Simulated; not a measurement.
## NbRu, a database entry at a rescaled volume

```
CELL_PARAMETERS angstrom
3.01755 0.00000 0.00000
0.00000 3.01755 0.00000
0.00000 0.00000 3.39977
ATOMIC_POSITIONS crystal
Nb 0.00000 0.00000 0.00000
Ru 0.50000 0.50000 0.50000
```

Single point with PBE, spin-orbit coupling. Cutoff 420 eV, PAW datasets, 9×9×8 Γ-centred k mesh, fermi-dirac filling (width 0.1 eV).

The state carries no moments; the state need not be the lowest.

(1) Is it stable against the elements?

(2) Which element gives electrons and which takes them?

(3) What does the stress say?

(4) Metal or insulator?

Origin: a database entry at a rescaled volume. Caveats: the SCF threshold is loose for a stress.

Results:

(1) -0.17 eV an atom against the elements' usual phases (free molecules for gases, crystals otherwise, with no correction for O₂ or N₂), so it is bound against them; other compounds may still compete. Relaxing would lower it.

(2) Bader charges in e: Nb +1.02, Ru -1.02. In the mean Nb gives up most and Ru takes most.

(3) The pressure is 8.4 GPa (compression positive), so with the atoms held at these fractions the cell would first expand. The principal stresses 7.3, 8.9, 8.9 GPa differ, so its shape would change too.

(4) It is a metal, with about 2.3 states/eV a cell as the mean within 0.25 eV of the Fermi level, mostly Nb d (51 %) and Ru d (40 %).

The run behind this (2 atoms in its input) took 31 s of wall time on 2 threads (processor not recorded). The program was a development build.
